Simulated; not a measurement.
CaYAlO₄ (I4mm): zone-centre phonons and dielectric response

Perturbation theory with PBEsol in a plane-wave code on the PBEsol cell, ground state and force constants on an 8×8×8 mesh. No spin polarisation and no zero-point or thermal motion.

Space group I4mm (No. 107), tetragonal; conventional cell a = 3.635 Å, c = 11.733 Å, 11.07 Å³ an atom. Ca has 9 O at 2.21–2.59 Å; Y has 9 O at 2.21–2.59 Å; Al has 6 O at 1.82–2.03 Å; O has 1 Al at 2.03 Å and 1 Ca at 2.21 Å and 4 Y at 2.59 Å; O has 1 Al at 1.94 Å and 1 Y at 2.21 Å and 4 Ca at 2.59 Å; O has 2 Al at 1.82 Å and 2 Y at 2.42 Å and 2 Ca at 2.53 Å.

```cif
data_structure
_symmetry_space_group_name_H-M 'I4mm'
_symmetry_Int_Tables_number 107
_cell_length_a 3.6353
_cell_length_b 3.6353
_cell_length_c 11.7326
_cell_angle_alpha 90.000
_cell_angle_beta 90.000
_cell_angle_gamma 90.000
_cell_volume 155.05
loop_
_atom_site_label
_atom_site_type_symbol
_atom_site_symmetry_multiplicity
_atom_site_Wyckoff_symbol
_atom_site_fract_x
_atom_site_fract_y
_atom_site_fract_z
_atom_site_occupancy
Ca1 Ca 2 a 0.50000 0.50000 0.14383 1
Y1 Y 2 a 0.00000 0.00000 0.35889 1
Al1 Al 2 a 0.00000 0.00000 0.00533 1
O1 O 2 a 0.50000 0.50000 0.33234 1
O2 O 2 a 0.00000 0.00000 0.17073 1
O3 O 4 b 0.00000 0.50000 0.49444 1
```

Optical modes without the longitudinal term:

| ω (cm⁻¹) | degeneracy | IR intensity, summed over the level ((D/Å)²/amu) |
| --- | --- | --- |
| 117 | 2 | 13.68 |
| 167 | 2 | 26.37 |
| 283 | 1 | 13.80 |
| 290 | 2 | 0.96 |
| 300 | 2 | 0.28 |
| 325 | 1 | 0.00 |
| 328 | 1 | 0.07 |
| 372 | 1 | 35.37 |
| 452 | 2 | 25.35 |
| 545 | 1 | 0.60 |
| 599 | 1 | 1.67 |
| 809 | 2 | 17.33 |

The zone-centre optical frequencies run from 117 to 809 cm⁻¹, none imaginary (the rest of the zone wasn't tested). With the long-range field the highest mode reaches 862 cm⁻¹. Of the real levels 11 are infrared active, the strongest at 372 cm⁻¹.

The clamped-ion dielectric constant comes out as 4.11 along x and y, 4.25 along z. With the ions relaxed, ε⁰ is 33.1 along x and y, 16.2 along z. Born charges, averaged over directions: Ca +2.49, Y +3.71, Al +2.93, O -2.34 to -2.23 e.

For comparison, on the r2SCAN cell the mean ε∞ is 3.82 with r2SCAN (ground state on 8×8×8; least gap 4.09 eV), 4.11 with PBE (ground state on 8×8×8; least gap 3.58 eV).

Run times: 8 timed runs behind this took 16 s to 13 min of wall time each (median 64 s), on 2 threads of AMD EPYC 7R13 (Zen 3). Of these: PBE band structure (7 atoms), 16 s; r2SCAN single point (7 atoms), 25 s; PBE relaxation (7 atoms), 29 s; PBEsol relaxation (7 atoms), 45 s; r2SCAN relaxation (7 atoms), 83 s; PBEsol phonon run, 13 min. Launch command: `dft run input.yaml --threads 2 --pin off --max-ram 29491MiB --backend cpu --events-out ev --progress --plain --runs-dir out`. This isn't a like-for-like benchmark. The hosts were shared, and the program was a development build.
